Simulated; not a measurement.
CsCl at several levels of theory

One geometry, relaxed with PBE, and single points on it; plane waves with PAW potentials, scalar-relativistic unless the row names spin-orbit coupling. No spin polarisation. Meshes are on the primitive cell of 2 atoms. Gaps are the least over mesh and band path; pressure is positive in compression. Smearing is Gaussian, 0.02 eV.

```
Cs Cl
1.0
     0.00000    3.53765    3.53765
     3.53765    0.00000    3.53765
     3.53765    3.53765    0.00000
Cs Cl
1 1
Cartesian
  0.0000 0.0000 0.0000
  3.5377 3.5377 3.5377
```

| level | cutoff (eV) | k mesh | gap (eV) | pressure (GPa) | rough cost with bands (core-min) |
| --- | --- | --- | --- | --- | --- |
| PBE | 420 | 6×6×6 | 4.84 | 0.0 | 0.5 |

**Question.** What do r2SCAN, PBE with spin-orbit coupling, PBEsol give on the same cell?

**Answer.**
```json
{"level": "r2SCAN", "cutoff (eV)": "500", "k mesh": "6×6×6", "gap (eV)": "5.40", "pressure (GPa)": "-0.4", "rough cost with bands (core-min)": "0.6"}
{"level": "PBE with spin-orbit coupling", "cutoff (eV)": "420", "k mesh": "6×6×6", "gap (eV)": "4.77", "pressure (GPa)": "0.0", "rough cost with bands (core-min)": "0.7"}
{"level": "PBEsol", "cutoff (eV)": "420", "k mesh": "6×6×6", "gap (eV)": "4.72", "pressure (GPa)": "-0.9", "rough cost with bands (core-min)": "0.4"}
```

Spin-orbit coupling is left out except in a row that names it, which matters for the bands of heavy elements.

This rock-salt form isn't the usual stable structure of the compound.

Hardware used for the timed runs behind this: one thread of AMD EPYC (Zen 3). The hosts were shared, and the program was a development build.
